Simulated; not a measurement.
Below is a relaxed structure of Cd₂TeSe. It was relaxed at this level from a Materials Project cell.

Computed with DFT PBE, scalar-relativistic, plane waves, PAW. Cutoff 420 eV, Γ-centred mesh, Gaussian smearing, no spin polarisation.

```
Cd Te Se
1.0
     4.53112    0.00000    0.00000
    -2.26556    3.92407    0.00000
     0.00000    0.00000    7.41685
Cd Te Se
2 1 1
Direct
  0.66667 0.33333 0.48402
  0.00000 0.00000 0.01432
  0.00000 0.00000 0.62754
  0.66667 0.33333 0.12213
```

Energies over the elements count from the elements' standard structures at the same level, with no fitted energy shifts.

(1) What space group does it have?

(2) How far does it lie from the elements in energy?

(3) Is it a metal?

Results:

(1) P3m1 (No. 156), with Te and Se ordered on wurtzite sites. Conventional cell: a = 4.531 Å, c = 7.417 Å. Cd on its first site has 1 Se at 2.68 Å and 3 Te at 2.82 Å; around Cd on its second site lie 3 Se at 2.74 Å and 1 Te at 2.87 Å; Te has 4 Cd at 2.82–2.87 Å; Se is surrounded by 4 Cd at 2.68–2.74 Å.

(2) −0.529 eV/atom. Whether it is stable depends on the other phases of the system, which aren't compared here.

(3) No, the gap on the 12×12×6 mesh is 0.17 eV.

The last run used a 12×12×6 mesh (in the run's order of axes) for its 4-atom cell and Gaussian smearing of 0.01 eV. Spin–orbit coupling, which can matter for Te, is left out. Kohn–Sham gaps at this level usually fall short of measured ones. The missing spin–orbit coupling can work the other way here. The reference forms of Se and Te are held partly by dispersion forces, which this level lacks. Small gaps are read on the mesh alone, and bands can cross between its points. A structure relaxed within its symmetry needn't be a true minimum.

Wall time of the runs with 4 atoms in the input, where recorded: PBE single point, 9.7 s; PBE cell relaxation, 3.4 min. They ran on one thread of Arm Neoverse V2. Launch command: `dft run input.yaml --threads 1 --pin off --max-ram 2560MiB --backend cpu --events-out ev --progress --plain --runs-dir out`. Each time covers all that its run computed. The hosts were shared, and the program was a development build.
